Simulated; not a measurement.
CaF2 under changes of volume

One of the cells (14.167 Å³/atom); the others are scaled copies at fixed shape and fractional positions:

```
Ca F
1.0
     3.74957    0.00000    0.00000
     0.00000    3.74957    0.00000
     0.00000    0.00000    3.02289
Ca F
1 2
Direct
  0.00000 0.00000 0.50000
  0.50000 0.00000 0.00000
  0.00000 0.50000 0.00000
```

The cell comes from a database or a generator and needn't be the stable form of this composition.

| Property | Result |
| --- | --- |
| Program | unnamed code |
| Functional | PBE |
| Potentials or basis | all-electron LAPW, scalar-relativistic |
| Cutoff | 251 eV (chosen from the basis error) |
| Basis error allowed | 0.001 eV/atom |
| k mesh | 7 × 7 × 9 |
| Occupations | fermi-dirac, width 0.05 eV |
| Spin | no spin polarisation |

```csv
volume (Å³/atom),energy over the lowest point (meV/atom),pressure (GPa),gap on the mesh (eV)
13.317,12.12,5.1,5.22
13.600,?,?,?
13.883,0.99,1.4,5.22
14.167,0.00,-0.2,5.21
14.450,1.64,-1.6,5.21
14.733,5.61,-2.9,5.20
15.017,11.71,-4.0,5.19
```

What does the run at 13.600 Å³/atom give?

Energy over the lowest point 4.92 meV/atom; pressure 3.1 GPa; gap on the mesh 5.22 eV.

Worked out: A Birch-Murnaghan fit of order 3 (a polynomial in V^(-2/3)) to the other rows has its minimum at 14.13 Å³/atom with B0 = V·E''(V) = 75 GPa and B' = 4.6 at fixed shape and positions, which overstates the stiffness. It gives 4.91 meV/atom at 13.600 Å³/atom, against the run's 4.92, and -dE/dV = 3.1 GPa, against 3.1. A straight line through the other rows of the gap, of slope -0.248 eV per unit of ln V, gives 5.22 eV, against the run's 5.22.

Energies are extrapolated to zero smearing.

Caveats: an odd mesh through Γ misses points on the zone boundary, where band edges often lie.

Time and hardware: 7 timed runs behind this (PBE single point; inputs of 3 atoms) took 6.4 to 7.3 s of wall time each (median 6.7 s), on 2 threads of Arm Neoverse V1. Launch command: `dft run input.yaml --threads 2 --pin off --max-ram 6144MiB --backend cpu --events-out ev --progress --plain --runs-dir out`. The hosts were shared, and the program was a development build.
